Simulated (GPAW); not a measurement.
# Ge (Fd-3m) in GPAW: a series of runs, part 2 of 2

GPAW 26.7.0. The steps go on from the part before.

## 3. Band structure, PBE

Input file run.py:

```python
from ase.dft.bandgap import bandgap
from ase.io import write
from ase.spacegroup import crystal
from ase.units import GPa
from gpaw import GPAW, PW, setup_paths

setup_paths.insert(0, '.')

# Ge 8a
atoms = crystal(['Ge'],
                basis=[[0.25, 0.25, 0.25]],
                spacegroup=227, setting=1,  # Fd-3m
                cellpar=[5.65782, 5.65782, 5.65782, 90.0, 90.0, 90.0],
                primitive_cell=True)

calc = GPAW(mode=PW(600),
            xc='PBE',
            kpts={'size': (8, 8, 8), 'gamma': True},
            occupations={'name': 'fermi-dirac', 'width': 0.05},
            setups={'Ge': 'jth'},
            nbands=-7,
            convergence={'density': 1e-05, 'energy': 1e-05},
            maxiter=150,
            txt='gpaw.txt')
atoms.calc = calc
energy = atoms.get_potential_energy()
forces = atoms.get_forces()
stress = atoms.get_stress()
calc.write('gs.gpw')
write('result.traj', atoms)
print(f'Energy: {energy:.6f} eV')
print('Forces (eV/A):')
print(forces.round(4))
print('Stress (GPa):', (stress / GPa).round(3))
print('Fermi level:', round(calc.get_fermi_level(), 4), 'eV')
print(f'Gap: {bandgap(calc)[0]:.4f} eV, direct: {bandgap(calc, direct=True)[0]:.4f} eV')

path = atoms.cell.bandpath('GXWKGLUWLK,UX', npoints=100, eps=1e-4)
bs_calc = calc.fixed_density(kpts=path, symmetry='off', nbands=-17,
                             convergence={'bands': 'CBM+6.0', 'eigenstates': 1e-6}, txt='bands.txt')
bs = bs_calc.band_structure()
bs.write('bs.json')
print(f'Gap on the path: {bandgap(bs_calc)[0]:.4f} eV')
```

Potentials or basis: JTH PAW 2.0, PBE, pw.

Started as:

```console
$ OMP_NUM_THREADS=1 python run.py
```

gpaw.txt:

```text
__  _  _
 | _ |_)|_||  |
 |__||  | ||/\| - 26.7.0

Input parameters:
  mode=PW(ecut=600.0),
  convergence={'density': 1e-05, 'energy': 1e-05},
  kpts=MonkhorstPack(size=(8, 8, 8), gamma=True),
  maxiter=150,
  nbands=-7,
  occupations=Occupations(name='fermi-dirac', width=0.05),
  setups={'Ge': 'jth'},
  xc=XC(name='PBE')

Diagonalizing LCAO Hamiltonian
Converting LCAO to pw mode

           Ge

       Ge

Atoms  # Å, Bohr magnetons
|   | symbol |        x |        y |        z |    initial magnetic moments |
|---|--------|----------|----------|----------|-----------------------------|
| 0 |     Ge | 1.414455 | 1.414455 | 1.414455 | ( 0.0000,  0.0000,  0.0000) |
| 1 |     Ge | 0.000000 | 0.000000 | 0.000000 | ( 0.0000,  0.0000,  0.0000) |

Unit cell  # Å
| periodic |        x |        y |        z |  lengths |    angles |
|----------|----------|----------|----------|----------|-----------|
|      yes | 0.000000 | 2.828910 | 2.828910 | 4.000683 | 60.000000 |
|      yes | 2.828910 | 0.000000 | 2.828910 | 4.000683 | 60.000000 |
|      yes | 2.828910 | 2.828910 | 0.000000 | 4.000683 | 60.000000 |

Number of symmetries: 24
Symmetry operations  # r_c * U_cc + t_c -> r_c
|    | kind |            matrix            |
|----|------|------------------------------|
|  0 |  E   |  1, 0, 0,  0, 1, 0,  0, 0, 1 |
|  1 |  σ   |  1, 0, 0,  0, 0, 1,  0, 1, 0 |
|  2 |  σ   |  1, 0,-1,  0, 1,-1,  0, 0,-1 |
|  3 |  C3  |  1, 0,-1,  0, 0,-1,  0, 1,-1 |
|  4 |  C3  |  1,-1, 0,  0,-1, 1,  0,-1, 0 |
|  5 |  σ   |  1,-1, 0,  0,-1, 0,  0,-1, 1 |
|  6 |  σ   |  0, 1, 0,  1, 0, 0,  0, 0, 1 |
|  7 |  C3  |  0, 1, 0,  0, 0, 1,  1, 0, 0 |
|  8 |  C2  |  0, 1,-1,  1, 0,-1,  0, 0,-1 |
|  9 |  S4  |  0, 1,-1,  0, 0,-1,  1, 0,-1 |
| 10 |  C3  |  0, 0, 1,  1, 0, 0,  0, 1, 0 |
| 11 |  σ   |  0, 0, 1,  0, 1, 0,  1, 0, 0 |
| 12 |  S4  |  0, 0,-1,  1, 0,-1,  0, 1,-1 |
| 13 |  C3  |  0, 0,-1,  0, 1,-1,  1, 0,-1 |
| 14 |  S4  |  0,-1, 1,  1,-1, 0,  0,-1, 0 |
| 15 |  C2  |  0,-1, 1,  0,-1, 0,  1,-1, 0 |
| 16 |  C3  |  0,-1, 0,  1,-1, 0,  0,-1, 1 |
| 17 |  S4  |  0,-1, 0,  0,-1, 1,  1,-1, 0 |
| 18 |  S4  | -1, 1, 0, -1, 0, 1, -1, 0, 0 |
| 19 |  C3  | -1, 1, 0, -1, 0, 0, -1, 0, 1 |
| 20 |  C3  | -1, 0, 1, -1, 1, 0, -1, 0, 0 |
| 21 |  S4  | -1, 0, 1, -1, 0, 0, -1, 1, 0 |
| 22 |  σ   | -1, 0, 0, -1, 1, 0, -1, 0, 1 |
| 23 |  C2  | -1, 0, 0, -1, 0, 1, -1, 1, 0 |

BZ-sampling:
  Number of BZ points: 512
  Number of IBZ points: 29

  Monkhorst-Pack size: [8, 8, 8]
  Monkhorst-Pack shift: [0.0625, 0.0625, 0.0625]

K-points  # in reciprocal-cell coordinates
|     |                                coordinates |     weight |
|-----|--------------------------------------------|------------|
|   0 | (  0.00000000,   0.00000000,   0.00000000) | 0.00195312 |
|   1 | (  0.12500000,   0.12500000,   0.00000000) | 0.01171875 |
|   2 | (  0.12500000,   0.12500000,   0.12500000) | 0.01562500 |
|   3 | (  0.25000000,   0.12500000,   0.12500000) | 0.02343750 |
|   4 | (  0.25000000,   0.25000000,   0.00000000) | 0.01171875 |
|   5 | (  0.25000000,   0.25000000,   0.12500000) | 0.04687500 |
|   6 | (  0.25000000,   0.25000000,   0.25000000) | 0.01562500 |
|   7 | (  0.37500000,   0.25000000,  -0.37500000) | 0.04687500 |
|   8 | (  0.37500000,   0.25000000,   0.12500000) | 0.04687500 |
|   9 | (  0.37500000,   0.25000000,   0.25000000) | 0.04687500 |
| ... |                                            |            |
|  28 | (  0.50000000,   0.50000000,   0.50000000) | 0.00781250 |

Plane wave coefficients: 1540
Cutoff: 600.0 eV

Spin-components: 1 (collinear spins)
Bands:           21
Projectors:      12
Spin-degeneracy: 2
Datatype:        complex128

Parallelization:
  kpt:    1
  domain: 1
  band:   1

Density:
  Valence electrons: 28.0
  Components: 1
  Grid points: [24 24 24]
  Charge: 0.0  # |e|

Potential:
  Grid points: [24 24 24]

species:
  Ge:
    name:    Germanium
    Z:       32.0
    valence: 14
    core:    18
    charge:  0.0  # [|e|]
    compensation charges:
      type: sinc
      rc: 1.06  # [Å]
      lmax: 2
    cutoffs:
      filter: 1.22  # [Å]
      core: 2.00  # [Å]
    projectors
    | kind |    occ | energy [eV] | rcut [Å] |
    |------|--------|-------------|----------|
    |   4s |  2.000 |     -11.731 |    1.114 |
    |    s |        |      40.817 |    1.114 |
    |   4p |  2.000 |      -3.895 |    1.220 |
    |    p |        |      47.620 |    1.220 |
    |   3d | 10.000 |     -29.311 |    1.012 |
    |    d |        |      40.817 |    1.012 |

    Using partial waves for Ge as LCAO basis

Reference energy: -114224.320168  # eV

eigensolver:
  PPCG
  Converge bands: occupied
  niter=2

density mixing:
  MSR1-Mixer
  Pratt-step length: 0.05
  Maximum mixing coefficient: 0.75
  Old densities: 10
  SVD Regularization: 0.005
  Good broyden scale: 1.0
  Trust region scale: 1.0
  Backstep threshold: 4.0
  History deletion threshold: 6.0
  Fourier metric: weight=20.0, sigma=0.015

occupation numbers:
  Fermi-Dirac:
    width: 0.0500  # eV

poisson solver:
  ecut: 4800.0  # eV

xc functional:
  name: PBE with 2 nearest neighbor stencil

convergence criteria:
[... 6 lines left out ...]
|iter     | |      energy | eigst |  dens |
|---------|-|-------------|-------|-------|
|iter:   1| |   -9.028323 | -0.39 |       |
|iter:   2| |   -9.024324 | -2.14 | -1.41 |
|iter:   3| |   -8.948395 | -2.53 | -1.44 |
|iter:   4| |   -8.944167 | -3.03 | -1.97 |
|iter:   5| |   -8.944345 | -4.54 | -2.94 |
|iter:   6| |   -8.944368c| -5.25 | -3.47 |
|iter:   7| |   -8.944368c| -6.24 | -4.15 |
|iter:   8| |   -8.944368c| -7.01 | -4.44 |
|iter:   9| |   -8.944368c| -7.83c| -5.45c|

Converged in 9 steps
Energy contributions relative to reference atoms: (reference = -114224.320168)

Energy contributions:
  Kinetic:          13.220232
  Coulomb:         -11.459822
  Zero:             -0.003189
  External:          0.000000
  Xc:              -10.701230
  Entropy:          -0.000718
  Spinorbit:         0.000000
  ----------------------------
  Free energy:      -8.944727
  Extrapolated:     -8.944368

dipole moment: (-20.975130, -20.975130, -20.975130)  # |e|*Ang

Fermi level: 4.733
Eigenvalues  # (at kpt = [0.000, 0.000, 0.000])
| band index |      eig [eV] | occ [0-2] |
|------------|---------------|-----------|
|          0 |       -20.111 |     2.000 |
|        ... |               |           |
|          7 |       -19.863 |     2.000 |
|          8 |       -19.851 |     2.000 |
|          9 |       -19.851 |     2.000 |
|         10 |        -8.089 |     2.000 |
|         11 |         4.689 |     1.418 |
|         12 |         4.689 |     1.418 |
|         13 |         4.689 |     1.418 |
|         14 |         4.709 |     1.233 |
|         15 |         7.246 |     0.000 |
|         16 |         7.246 |     0.000 |
|         17 |         7.246 |     0.000 |
|         18 |        11.113 |     0.000 |
|         19 |        14.194 |     0.000 |
|         20 |        14.194 |     0.000 |

No gap
No difference between direct/indirect transitions

Forces  # eV/Ang
|       x |        y |       z |
|---------|----------|---------|
| 0.00000 | -0.00000 | 0.00000 |  # Ge   0
| 0.00000 |  0.00000 | 0.00000 |  # Ge   1

Stress tensor  # eV/Ang^3
|         x |         y |         z |
|-----------|-----------|-----------|
| -0.018526 |  0.000000 |  0.000000 |
|  0.000000 | -0.018526 |  0.000000 |
|  0.000000 |  0.000000 | -0.018526 |

# Writing to gs.gpw (mode='')
```

Results:

```yaml
Free_energy: -8.9447 eV
Pressure: 3.0 GPa
Band_gap_along_the_path: none (metal or under the smearing width)
```

Levels at the corners of the path, in eV from the Fermi level:
| point | band 12 | band 13 | band 14 | band 15 | band 16 | band 17 |
| --- | --- | --- | --- | --- | --- | --- |
| Γ | -0.04 | -0.04 | -0.04 | -0.02 | 2.51 | 2.51 |
| X | -8.93 | -3.13 | -3.13 | 0.72 | 0.72 | 9.46 |
| W | -8.84 | -3.96 | -3.96 | 4.28 | 4.28 | 4.69 |
| K | -8.34 | -4.39 | -2.69 | 1.13 | 4.05 | 7.16 |
| Γ | -0.04 | -0.04 | -0.04 | -0.02 | 2.51 | 2.51 |
| L | -7.65 | -1.46 | -1.46 | 0.14 | 3.72 | 3.72 |
| U | -8.34 | -4.39 | -2.69 | 1.13 | 4.05 | 7.16 |
| W | -8.84 | -3.96 | -3.96 | 4.28 | 4.28 | 4.69 |
| L | -7.65 | -1.46 | -1.46 | 0.14 | 3.72 | 3.72 |
| K | -8.34 | -4.39 | -2.69 | 1.13 | 4.05 | 7.16 |
| U | -8.34 | -4.39 | -2.69 | 1.13 | 4.05 | 7.16 |
| X | -8.93 | -3.13 | -3.13 | 0.72 | 0.72 | 9.46 |

Caveat: the program truncates these outside data sets; this crystal is a semiconductor, whose small gap the functional closes, so the metal is an error of the method.

## 4. Equation of state, PBE

Input file run.py:

```python
from ase.eos import EquationOfState
from ase.io import Trajectory, read
from ase.units import GPa
from gpaw import GPAW

atoms = read('Ge.xyz')

traj = Trajectory('eos.traj', 'w')
volumes, energies = [], []
for x in [0.94, 0.96, 0.98, 1.0, 1.02, 1.04, 1.06]:
    a = atoms.copy()
    a.set_cell(atoms.cell * x**(1 / 3), scale_atoms=True)
    calc = GPAW(mode='lcao',
                h=0.18,
                basis='sz(dzp)',
                xc='PBE',
                kpts={'size': (8, 8, 8), 'gamma': True},
                occupations={'name': 'fermi-dirac', 'width': 0.05},
                convergence={'density': 1e-05, 'energy': 1e-05},
                maxiter=150,
                txt=f'eos-{x:.2f}.txt')
    a.calc = calc
    energies.append(a.get_potential_energy(force_consistent=True))
    volumes.append(a.get_volume())
    calc.write(f'eos-{x:.2f}.gpw')
    traj.write(a)
    print(f'{x:.2f} {volumes[-1]:10.4f} A^3 {energies[-1]:14.6f} eV', flush=True)

v0, e0, B = EquationOfState(volumes, energies, eos='birchmurnaghan').fit()
print(f'V0 = {v0:.4f} A^3, E0 = {e0:.6f} eV, B0 = {B / GPa:.2f} GPa')
```

Input file Ge.xyz:

```xyz
2
Lattice="0.0000000000 2.8289100000 2.8289100000 2.8289100000 0.0000000000 2.8289100000 2.8289100000 2.8289100000 0.0000000000" Properties=species:S:1:pos:R:3 pbc="T T T"
Ge     4.2433650000      4.2433650000      4.2433650000
Ge     2.8289100000      2.8289100000      2.8289100000
```

Potentials or basis: GPAW PAW data sets (gpaw-data 1.2.1), lcao:sz(dzp).

Started as:

```console
$ OMP_NUM_THREADS=1 python run.py
```

The run converged, but some of its settings lie outside the range that counts as converged, so its numbers aren't taken as properties of the crystal.

Results:

* Equilibrium volume: 23.98 Å³/atom (rough: see the caveat)
* Bulk modulus: 137 GPa (rough)

Caveat: the energies scatter about the fit; the fit is doubtful: noisy points or a state that changes with volume; the real-space grid adds noise to forces; the minimum lies near or beyond the end of the volumes run; the basis of atomic orbitals isn't converged, which shifts pressures, moduli and gaps.

## 5. Equation of state, PBE

run.py, as its differences from that of step 4:

```diff
@@ -3,5 +3,7 @@
 from ase.units import GPa
-from gpaw import GPAW
+from gpaw import GPAW, PW, setup_paths
 
-atoms = read('Ge.xyz')
+setup_paths.insert(0, '.')
+
+atoms = read('Ge.cif')
 
@@ -12,5 +14,3 @@
     a.set_cell(atoms.cell * x**(1 / 3), scale_atoms=True)
-    calc = GPAW(mode='lcao',
-                h=0.18,
-                basis='sz(dzp)',
+    calc = GPAW(mode=PW(600),
                 xc='PBE',
@@ -18,2 +18,3 @@
                 occupations={'name': 'fermi-dirac', 'width': 0.05},
+                nbands=11,
                 convergence={'density': 1e-05, 'energy': 1e-05},
@@ -24,5 +25,6 @@
     volumes.append(a.get_volume())
+    p = -a.get_stress()[:3].mean() / GPa
     calc.write(f'eos-{x:.2f}.gpw')
     traj.write(a)
-    print(f'{x:.2f} {volumes[-1]:10.4f} A^3 {energies[-1]:14.6f} eV', flush=True)
+    print(f'{x:.2f} {volumes[-1]:10.4f} A^3 {energies[-1]:14.6f} eV {p:9.3f} GPa', flush=True)
```

Input file Ge.cif:

```cif
data_Ge
_cell_length_a 4.00068289
_cell_length_b 4.00068289
_cell_length_c 4.00068289
_cell_angle_alpha 60.00000000
_cell_angle_beta 60.00000000
_cell_angle_gamma 60.00000000
_space_group_name_H-M_alt 'P1'
_space_group_name_Hall 'P 1'
_space_group_IT_number 1
loop_
_space_group_symop_operation_xyz
'x,y,z'
loop_
_atom_site_label
_atom_site_type_symbol
_atom_site_symmetry_multiplicity
_atom_site_Wyckoff_symbol
_atom_site_fract_x
_atom_site_fract_y
_atom_site_fract_z
_atom_site_occupancy
Ge1 Ge 1 a 0.7500000000 0.7500000000 0.7500000000 1
Ge2 Ge 1 a 0.5000000000 0.5000000000 0.5000000000 1
```

Potentials or basis: PAW data sets generated in the run's folder for this functional, pw.

Started as:

```console
$ gpaw-setup -f PBE Ge
$ OMP_NUM_THREADS=1 python run.py
```

What it wrote:

```text
__  _  _
 | _ |_)|_||  |
 |__||  | ||/\| - 26.7.0

Input parameters:
  mode=PW(ecut=600.0),
  convergence={'density': 1e-05, 'energy': 1e-05},
  kpts=MonkhorstPack(size=(8, 8, 8), gamma=True),
  maxiter=150,
  nbands=11,
  occupations=Occupations(name='fermi-dirac', width=0.05),
  xc=XC(name='PBE')

Diagonalizing LCAO Hamiltonian
Converting LCAO to pw mode

             Ge
       Ge

Atoms  # Å, Bohr magnetons
|   | symbol |        x |        y |        z |    initial magnetic moments |
|---|--------|----------|----------|----------|-----------------------------|
| 0 |     Ge | 5.878520 | 3.393965 | 2.399896 | ( 0.0000,  0.0000,  0.0000) |
| 1 |     Ge | 3.919013 | 2.262643 | 1.599931 | ( 0.0000,  0.0000,  0.0000) |

Unit cell  # Å
| periodic |        x |        y |        z |  lengths |    angles |
|----------|----------|----------|----------|----------|-----------|
[... 148 lines left out ...]
|iter:   7| |   -8.883164c| -7.87c| -3.73 |
|iter:   8| |   -8.883164c| -8.41c| -5.06c|

Converged in 8 steps
Energy contributions relative to reference atoms: (reference = -114195.277278)

Energy contributions:
  Kinetic:          34.564864
  Coulomb:         -30.333074
  Zero:              0.006595
  External:          0.000000
  Xc:              -13.121471
  Entropy:          -0.000156
  Spinorbit:         0.000000
  ----------------------------
  Free energy:      -8.883242
  Extrapolated:     -8.883164

dipole moment: (5.279256, 3.047980, 2.155247)  # |e|*Ang

Fermi level: 6.852
Eigenvalues  # (at kpt = [0.000, 0.000, 0.000])
| band index |      eig [eV] | occ [0-2] |
|------------|---------------|-----------|
|          0 |        -6.579 |     2.000 |
|          1 |         6.668 |     1.950 |
|          2 |         6.668 |     1.950 |
|          3 |         6.668 |     1.950 |
|          4 |         7.347 |     0.000 |
|          5 |         9.249 |     0.000 |
|          6 |         9.249 |     0.000 |
|          7 |         9.249 |     0.000 |
|          8 |        13.266 |     0.000 |
|          9 |        16.208 |     0.000 |
|         10 |        16.212 |     0.000 |

Gap: 0.401 eV
Transition (v -> c):
  (s=0, k=0, n=3, [0.00, 0.00, 0.00]) -> (s=0, k=28, n=4, [0.50, 0.50, 0.50])
Direct/indirect transitions are different
Direct gap: 0.678 eV
Transition at: (s=0, k=0, n=3, [0.00, 0.00, 0.00])

Stress tensor  # eV/Ang^3
|         x |         y |         z |
|-----------|-----------|-----------|
| -0.059204 |  0.000000 |  0.000000 |
|  0.000000 | -0.059204 |  0.000000 |
|  0.000000 |  0.000000 | -0.059204 |

# Writing to eos-0.94.gpw (mode='')
```

stdout:

```text
0.94    42.5613 A^3      -8.883242 eV     9.486 GPa
0.96    43.4669 A^3      -8.931032 eV     7.397 GPa
0.98    44.3725 A^3      -8.967663 eV     5.532 GPa
1.00    45.2780 A^3      -8.994365 eV     3.899 GPa
1.02    46.1836 A^3      -9.012445 eV     2.463 GPa
1.04    47.0891 A^3      -9.022727 eV     1.136 GPa
1.06    47.9947 A^3      -9.025883 eV    -0.057 GPa
<dir> UserWarning: The minimum volume of your fit is not in your volumes.  You may not have a minimum in your dataset!
  warnings.warn(
V0 = 48.0003 A^3, E0 = -9.025914 eV, B0 = 57.97 GPa
```

eos-0.96.txt:

```text
SCF iterations
|iter     | |      energy | eigst |  dens |
|---------|-|-------------|-------|-------|
|iter:   1| |   -8.972698 | -0.45 |       |
|iter:   2| |   -8.968696 | -2.71 | -0.90 |
|iter:   3| |   -8.930726 | -2.61 | -0.92 |
|iter:   4| |   -8.930814 | -3.51 | -1.53 |
|iter:   5| |   -8.930906 | -5.20 | -2.45 |
[... 39 lines left out ...]
  (s=0, k=0, n=3, [0.00, 0.00, 0.00]) -> (s=0, k=28, n=4, [0.50, 0.50, 0.50])
Direct/indirect transitions are different
Direct gap: 0.475 eV
Transition at: (s=0, k=0, n=3, [0.00, 0.00, 0.00])

Stress tensor  # eV/Ang^3
|         x |         y |         z |
|-----------|-----------|-----------|
| -0.046165 |  0.000000 |  0.000000 |
|  0.000000 | -0.046165 |  0.000000 |
|  0.000000 |  0.000000 | -0.046165 |

# Writing to eos-0.96.gpw (mode='')
```

What came out:

* Equilibrium volume: 24.00 Å³/atom (rough: see the caveat)
* Bulk modulus: 58 GPa (rough)

Energy against volume, from the lowest point:
```tsv
volume (Å³/atom)	energy (meV/atom)
21.281	71.32
21.733	47.43
22.186	29.11
22.639	15.76
23.092	6.72
23.545	1.58
23.997	0.00
```

Caveat: the minimum lies near or beyond the end of the volumes run.

## 6. The runs side by side

```tsv
task	level	potentials or basis	spin	band path	band points	spin axis theta (degrees)	spin axis phi (degrees)	soc after scf	pressure (GPa)
band structure	BP86	PAW data sets generated in the run's folder for this functional, pw	SOC, no magnetisation	GXWKGLUWLK,UX	100	54.7	45	second variation	4.3
band structure	PBE	JTH PAW 2.0, PBE, pw	off	GXWKGLUWLK,UX	100	-	-	-	3.0
equation of state	PBE	PAW data sets generated in the run's folder for this functional, pw	off	-	-	-	-	-	-
```

Alike in all rows: cell as given; k mesh 8 × 8 × 8; cutoff (eV) 600; smearing fermi-dirac 0.05 eV.

Caveats: this crystal is a semiconductor, whose small gap the functional closes, so the metal is an error of the method (some runs); spin-orbit coupling was added after a scalar SCF, so levels and gaps hold it while energy, forces, pressure and moments don't (some runs); this program's spin-orbit splittings come out too wide for heavy elements (some runs); the program truncates these outside data sets (some runs); the minimum lies near or beyond the end of the volumes run (some runs).

Absolute energies hang on the potentials; compare differences alone.

## 7. Comparison with measurements

Step 2. A measured gap of Ge is 0.744 eV (indirect; 0 K; “Temperature-dependent photoluminescence in Ge: experiment and theory”, 2020, arxiv:2003.00143); the calculated 0.00 eV misses it by -0.74 eV. 3 values of this kind are on record (0.666 to 0.807 eV); this one was drawn at random among those near their median. The value is that of BP86, without temperature or zero-point motion.

Step 3. A measured gap of Ge is 0.744 eV (indirect; 0 K; “Temperature-dependent photoluminescence in Ge: experiment and theory”, 2020, arxiv:2003.00143); the calculated 0.00 eV misses it by -0.74 eV. 3 values of this kind are on record (0.666 to 0.807 eV); this one was drawn at random among those near their median. Spin-orbit coupling on Ge is left out. The value is that of PBE, without temperature or zero-point motion. Semilocal functionals fall short of measured gaps as a rule.
